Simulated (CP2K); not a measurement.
SrC2:

```
Sr C
1.0
     4.46189    0.00000    0.00000
     0.66809    4.41158    0.00000
    -2.56499   -2.20579    2.90925
Sr C
1 2
Direct
  0.00000 0.00000 0.00000
  0.58800 0.58800 0.00000
  0.41200 0.41200 0.00000
```

Program: CP2K 2026.2. Alike in all runs: task band structure; no spin polarisation; cell as given; k mesh 9 × 9 × 9.

Question: Order these runs on this cell by their pressure, lowest first.
A. level LDA; potentials or basis GTH_POTENTIALS Sr GTH-PADE-q10, C GTH-PADE-q4; TZVP-MOLOPT-PBE-GTH basis; smearing fermi-dirac 0.05 eV; points a segment of the path (NPOINTS) 8; bands added on the path 6; CUTOFF of the grids 600 Ry
B. level TASK; potentials or basis POTENTIAL_UZH Sr GTH-SCAN-q10, C GTH-SCAN-q4; TZVP-MOLOPT-SCAN-GTH basis; smearing fermi-dirac 0.01 eV; points a segment of the path (NPOINTS) 6; bands added on the path 6; CUTOFF of the grids 1300 Ry
C. level r2SCAN; potentials or basis POTENTIAL_UZH Sr GTH-SCAN-q10, C GTH-SCAN-q4; TZVP-MOLOPT-SCAN-GTH basis; smearing fermi-dirac 0.01 eV; points a segment of the path (NPOINTS) 6; bands added on the path 2; CUTOFF of the grids 1300 Ry

Answer: A (2.9 GPa), C (6.2 GPa), B (13.2 GPa).

Caveats: the basis of atomic orbitals isn't converged, which shifts pressures, moduli and gaps; the potentials were made for another functional, which shifts forces and pressure (some runs).

Not every run made on this cell is shown here.

Wall time of the runs with 3 atoms in the input: LDA band structure, 38 s; r2SCAN band structure, 2.1 min; TASK band structure, 2.6 min. They ran on one thread of Arm Neoverse V2. Launch command: `OMP_NUM_THREADS=1 cp2k.psmp -i src2_bands.inp -o src2_bands.out`. Each time covers all that its run computed. The hosts were shared with other jobs.
